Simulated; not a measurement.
YN:

```
Y N
1.0
     0.00000    2.43850    2.43850
     2.43850    0.00000    2.43850
     2.43850    2.43850    0.00000
Y N
1 1
Direct
  0.00000 0.00000 0.00000
  0.50000 0.50000 0.50000
```

Base run:

* Program: an electronic-structure code
* Functional: PBEsol
* Potentials or basis: all-electron LAPW, scalar-relativistic
* Cutoff: 246 eV (chosen from the basis error)
* Basis error allowed: 0.001 eV/atom
* k mesh: 9 × 9 × 9
* Occupations: fermi-dirac, width 0.05 eV
* Spin: no spin polarisation

Its results: pressure -2.1 GPa.

The run is repeated on the same cell with these changes: potentials or basis from all-electron LAPW, scalar-relativistic to all-electron LAPW, non-relativistic. What comes out?

Pressure -1.4 GPa.

Caveats: relativity is left out, which matters for the heavier elements (some runs).

Cost: two timed runs behind this (PBEsol band structure; inputs of 2 atoms) took 15 s of wall time each, on one thread of Arm Neoverse N1. The hosts were shared with other jobs. The program was a development build.
